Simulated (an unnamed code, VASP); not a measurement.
# InAs: VASP beside the unnamed code, part 2 of 2

Wanted: the spread between two codes on one cell, functional and k mesh. The cell is taken from a series of runs on this material, whose earlier steps may have relaxed, scaled, displaced or heated it; both programs get it as it stands.

VASP 6.6.1 and the unnamed code.

So far: The starting structure; VASP: zone-centre phonons, PBEsol.

### Step 3. The unnamed code: zone-centre phonons, PBEsol

Level of this step: the unnamed code beside VASP: Kohn-Sham DFT, plane waves, PBEsol (unnamed code).

The unnamed code runs on its PAW soft_1 files.

The same cell, functional, mesh and smearing now go to the unnamed code, which takes its cutoff from its data sets.

The input, input.yaml:

```yaml
crystal:
  lattice:
    - [0.0, 3.1348459088, 2.9381791636]
    - [3.1348459088, 0.0, 2.9381791636]
    - [3.1348459088, 3.1348459088, 0.0]
  atoms:
    - { symbol: As, position: [0.75, 0.75, 0.75] }
    - { symbol: In, position: [0.0, 0.0, 0.0] }
kpoints:
  mp_grid: { grid: [12, 12, 12] }
hamiltonian:
  xc: pbesol
  pseudopotentials: { kind: paw, paw: { folder: soft_1 }, xc_functional: pbe }
scf:
  occupations: { method: methfessel_paxton, width: 0.2 }
output:
  eigenvalues: true
phonons:
  method: dfpt
```

On the command line:

```console
$ dft run input.yaml --threads 4 --pin off --max-ram 10240MiB --backend cpu --events-out ev --progress --plain --runs-dir out
```

Numbers of over 12 decimals in the logs are rounded to 6 here.

Log:

```text
zone centre: on kpoints.mp_grid the ground state, and the responses unless they are solved on pairs of k-points, stand on 280 of the mesh's 1728 k-points, reduced under 4 symmetry operations, with k and −k counted as one. Each operation leaves every solved displacement unchanged or reverses it
Engine: dft, aarch64-unknown-linux-gnu
Pseudopotentials: kind: paw
Pseudopotential: As, paw, valence charge 15, recommended cutoff 420 eV (normal), soft_1/As.paw
Pseudopotential: In, paw, valence charge 13, recommended cutoff 420 eV (normal), soft_1/In.paw
Functional definition: PBEsol
  exchange = pbesol_x
  correlation = pbesol_c
Crystal: 2 atoms, lattice volume = 57.748 Å³
Basis set: ecut = 420 eV, 1145 PW (Γ), exchange–correlation on 60×60×60 points (8 copies of the dense FFT grid, shifted against one another)
Bands: 18, of which v1, the nominal top of the filled ones, is band 14 counted from 1 (13 counted from 0)
Symmetry: 8 space group operations
k-points: 280 of 1728 (irreducible under 4 space group operations, time reversal used)
Non-local potential: As, projectors of the file, l = 0: 2, l = 1: 2, l = 2: 3, l = 3: 1
Non-local potential: In, projectors of the file, l = 0: 2, l = 1: 2, l = 2: 2, l = 3: 1
PAW form: soft (Blöchl's): semilocal exchange-correlation on the pseudo side does not see the compensation charge
PAW frozen core: As, regenerated for the run's functional, and the local potential with it (the file was generated under x = pbe(κ = 0.804, μ = 0.219515), c = pbe(β = 0.066725))
PAW frozen core: In, regenerated for the run's functional, and the local potential with it (the file was generated under x = pbe(κ = 0.804, μ = 0.219515), c = pbe(β = 0.066725))
PAW one-centre angular grid: As, 590 points (default); XC on 64 Gauss nodes
PAW one-centre angular grid: In, 590 points (default); XC on 64 Gauss nodes
Initial density: superposition of atomic densities (chi_scale 0.1, normalization cell, long waves kept (reshape's long-wave potential 0.00 eV rms))
Initial wavefunctions: pseudopotential atomic-orbital guess
Functional: x = pbesol(κ = 0.804, μ = 0.123457), c = pbesol(β = 0.046)
SCF iter   1: F=—  HF=-10338.962352 eV  |F-HF|=—  |Δ(HF+E_count)|=         —  Δρ=2.75e-2  dr2=3.48e-1  ethr=3.10e-3  ⟨swp⟩=5.2  Hψ=25443  notcnv=0
preconditioner: auto → none  [insulator: Δε(μ)=0.172 eV  Ē_g=14.483 eV  σ=0.200 eV  W_gap=0.66  n_scr=14 (ndim 8)  ℏωp=20.7 eV  f_vac=0.015  D(μ)=0.04/eV (n_scr^D=0)  ε∞_Penn≈3.0]
SCF iter   2: F=—  HF=-10338.887842 eV  |F-HF|=—  |Δ(HF+E_count)|=   7.45e-2  S|Δr|=    0.00e0  Δρ=1.24e-2  dr2=6.41e-2  ethr=1.24e-3  ⟨swp⟩=2.0  Hψ=8319  notcnv=0
SCF iter   3: F=—  HF=-10338.876183 eV  |F-HF|=—  |Δ(HF+E_count)|=   1.17e-2  S|Δr|=    0.00e0  Δρ=1.66e-3  dr2=3.69e-3  ethr=2.29e-4  ⟨swp⟩=2.0  Hψ=7266  notcnv=0
SCF iter   4: F=—  HF=-10338.874904 eV  |F-HF|=—  |Δ(HF+E_count)|=   1.28e-3  S|Δr|=    0.00e0  Δρ=5.62e-4  dr2=1.18e-4  ethr=1.32e-5  ⟨swp⟩=2.0  Hψ=8961  notcnv=0
SCF iter   5: F=—  HF=-10338.874898 eV  |F-HF|=—  |Δ(HF+E_count)|=   5.52e-6  S|Δr|=    0.00e0  Δρ=1.87e-4  dr2=7.74e-6  ethr=4.20e-7  ⟨swp⟩=2.0  Hψ=8956  notcnv=0
SCF iter   6: F=—  HF=-10338.874907 eV  |F-HF|=—  |Δ(HF+E_count)|=   8.99e-6  S|Δr|=    0.00e0  Δρ=2.16e-5  dr2=1.29e-7  ethr=2.76e-8  ⟨swp⟩=2.0  Hψ=5991  notcnv=0
SCF iter   7: F=—  HF=-10338.874906 eV  |F-HF|=—  |Δ(HF+E_count)|=   7.36e-7  S|Δr|=    0.00e0  Δρ=5.22e-6  dr2=1.46e-8  ethr=4.62e-10  ⟨swp⟩=2.0  Hψ=8960  notcnv=0
SCF iter   8: F=—  HF=-10338.874906 eV  |F-HF|=—  |Δ(HF+E_count)|=   1.17e-8  S|Δr|=    0.00e0  Δρ=1.07e-6  dr2=3.87e-10  ethr=5.23e-11  ⟨swp⟩=2.0  Hψ=8960  notcnv=0
SCF iter   9: F=—  HF=-10338.874906 eV  |F-HF|=—  |Δ(HF+E_count)|=  7.28e-11  S|Δr|=    0.00e0  Δρ=1.73e-7  dr2=1.22e-11  ethr=1.38e-12  ⟨swp⟩=2.0  Hψ=8962  notcnv=0
SCF iter  10: F=-10338.874906 eV  HF=-10338.874906 eV  |F-HF|=0.00e0  |Δ(HF+E_count)|=  2.18e-11  S|Δr|=    0.00e0  Δρ=2.25e-8  dr2=1.78e-13  ethr=1.00e-12  ⟨swp⟩=5.6  Hψ=19697  notcnv=0
SCF 1 converged in 10 iterations: F = -10338.874906 eV  dr2 = 1.78e-13
  greatest PAW one-centre occupation: 0.999 electrons in one spin orbital (limit 2), on the As atom at site 0 (counted from 0), in its partial waves of l = 2
DFPT response loops at Γ: preconditioner auto → Kerker (q_TF=auto, 2.418 Å⁻¹) (partly filled bands, converged f_vac=0.099); β = 1.00, the filter's whole step (`scf.mixing.beta` (0.50) is not read by the response loops under this deck's `scf.mixing.preconditioner`; to damp them name `kerker` or `kerker_dos`, under which they read `scf.mixing.beta`, and type it under 1.00, their step now; both keys bind the ground state too); Broyden in place of MSR1
SCF converged after 10 iterations
Stability not checked: this state was not tested for a lower state beside it, because cold or Methfessel-Paxton smearing, or corrected tetrahedra, fill the levels in a way that the test cannot read (fill_not_monotonic; see scf.lower_state_search)
Free energy (F): -10338.874906 eV
Harris-Foulkes:  -10338.874906 eV  (|F-HF|=0.00e0)
Internal energy: -10338.875413 eV  (E = F + TS)
E sigma→0 (E₀):  -10338.875033 eV
Entropy (-TS):   0.000507 eV (0.253 meV/atom)
Fermi energy:    7.069226 eV
Step filling:    the computed levels leave a gap of 0.1751 eV = 0.9 smearing widths at the electron count; against every level under it full and every level over it empty, smearing changes F+E_penalty+E_count by +0.213 meV and its σ→0 estimate by +0.086 meV
--- Per-component energies (eV) ---
  E_band       = -334.053337
  E_kinetic    = 315.805370
  E_local      = -3534.478473  (includes V_loc(G=0)·N_el)
  E_nonlocal   = -63.470272
  E_hartree    = 1750.839304
  E_xc         = -211.032482
  E_vxc        = -162.549535  (∫ρ·V_xc dr)
  E_paw        = -6109.455286  (= ΣΔE_a)
  E_vpaw       = -391.039207  (= ΣTr[D̂ρ^β])
  E_aug_tail   = 0.000147  (compensation charges beyond the density's cutoff)
  E_ewald      = -2488.286055
  E_core_change = 1.202334  (= ΣΔE_core)
  E_smearing   = 0.000507  (= −TS)
  E_closure    = 0.000000  (closes the sum)
  Σ components = -10338.874906   (vs F -10338.874906, Δ=0.00e0)
--- Band table (eV; the first three rows and the last of 280) ---
  k-point 0: bands = [... 10 lower, -4.6353, 6.4456, 6.8788, 6.8788, 7.1524, 10.7571, 10.8852, 10.8852]
  k-point 1: bands = [... 10 lower, -4.5680, 5.5731, 6.7849, 6.9773, 7.6252, 10.7509, 11.0050, 11.0198]
  k-point 2: bands = [... 10 lower, -4.3736, 4.4272, 6.5556, 6.7996, 8.0280, 10.9692, 11.2619, 11.4208]
  k-point 279: bands = [... 10 lower, -2.6822, 1.5259, 4.5589, 4.5589, 8.3184, 8.5905, 15.8872, 15.8872]
--- Phonons (Γ-DFPT): 4 representative perturbations + reference, on 280 of 1728 k-points (Σ response iterations 12) ---
  k mesh reduced under 4 symmetry operations, with k and −k counted as one. Each operation leaves every solved displacement unchanged or reverses it
  ASR residual: 7.559e-5 → 0.000e0 eV/Å²; symmetrization residual: 1.988e-5 eV/Å²
  ASR residual per site (eV/Å²): 4.62e-5 7.56e-5
  Γ frequencies (cm⁻¹): 0.00 0.00 0.00 199.11 201.95 201.95
  non-analytic LO–TO correction: not included (Born effective charges unavailable; polar crystals: no LO–TO splitting at Γ)
```

It took 29 s on 4 threads of Arm Neoverse V2, shared host; peak memory 1.1 GiB.

Reading the cycles: dr2 is the Hartree energy of the density residual (eV), the measure of convergence; HF is the Harris–Foulkes estimate of the energy, which meets the free energy F at convergence.

### Step 4. Differences

Known differences besides the potentials themselves: the data sets hold 28 valence electrons in the unnamed code (on its PAW soft_1 files) and 18 in VASP; the cutoff is 420 eV in the unnamed code and 500 eV in VASP; the unnamed code makes its cores anew for this functional, VASP keeps those of its PBE data sets. Total energies have different zeros and are not compared.

Both answers:

```tsv
quantity	unnamed code	VASP	difference
optical mode 1 (cm⁻¹)	199.1	199.7	-0.28 %
optical mode 2 to 3 (cm⁻¹)	201.9	202.5	-0.27 %
```

Modes are paired by rising frequency, not by their patterns, so a pair may set unlike modes beside each other; they are those without the splitting of longitudinal modes.

### Step 5. Summary of results

| Item | Value |
| --- | --- |
| r.m.s. difference of the optical zone-centre modes, each program's sorted by frequency (zone-centre phonons, PBEsol) | 0.55 cm⁻¹ |

The r.m.s. difference of the optical zone-centre modes, each program's sorted by frequency is 0.55 cm⁻¹ (zone-centre phonons, PBEsol). The data sets hold unlike numbers of valence electrons (28 in the unnamed code and 18 in VASP), so part of the differences may come from the potentials. How closely two codes agree says nothing of how well the functional describes the real material.

[Lines on the potential files, build, host, timing and source positions are cut from VASP's logs without a mark.]

[Logs are printed without paths, hosts, clocks, repeated set-up lines and the standing remarks that a program may print on its own settings, such as how far it seeks lower states.]

[Hosts, paths, dates, database ids (printed as entryN), source tags and the programs' standing remarks are cut or masked in the printed files.]

[VASP runs that did not converge can be left out without a line of their own.]
